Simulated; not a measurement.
Runs of the program on ZnSiP2. Symmetry: I-42d, No. 122, tetragonal system. The conventional cell has a = 5.373 Å, b = 5.373 Å, c = 10.460 Å, α = 90.00°, β = 90.00°, γ = 90.00°. Zn (site symmetry -4) is surrounded by 4 P at 2.36 Å. P (site symmetry 2) has 2 Si at 2.25 Å and 2 Zn at 2.36 Å as nearest neighbours. Around Si (site symmetry -4) lie 4 P at 2.25 Å. The cell is a database's computed one.

```tsv
potentials or basis	cutoff (eV)	gap on the mesh (eV)	pressure (GPa)	relaxed volume (Å³/atom)
built-in PAW earlier set	800	1.36	0.0	19.33
built-in PAW earlier set	660	1.36	0.0	19.33
JTH PAW	1080	1.36	0.0	(a)
PseudoDojo stringent (PBE files)	1143	1.35	0.0	19.33
built-in PAW	420	1.36	0.0	19.33
PseudoDojo standard (PBE files)	1143	1.35	0.0	19.33
NC	1143	1.35	0.0	19.33
SPMS NC	816	1.36	0.0	19.37
```

Alike in all rows: task relaxation of cell and atoms; level PBE; no spin polarisation; cell relaxed; k mesh 7 × 7 × 7; smearing fermi-dirac 0.05 eV.

Problem. Estimate the missing entries.

Solution. (a) 19.32.

Caveats: odd divisions of the mesh miss points on the zone boundary, where band edges often lie, so the gap on the mesh can be too wide; the plane-wave basis is chosen anew once the cell has moved, so the energies of steps on either side of that aren't comparable.

A k mesh can miss the band edges.

The runs don't all hold the same shells in valence.

Run times: 8 timed runs behind this (PBE cell relaxation; inputs of 8 atoms) needed 30 s to 2.4 min of wall time each (median 2 min), on 4 threads of Arm Neoverse V1. Launch command: `dft run input.yaml --threads 4 --pin off --max-ram 11264MiB --backend cpu --events-out ev --progress --plain --runs-dir out`. The hosts were shared, and the program was a development build.
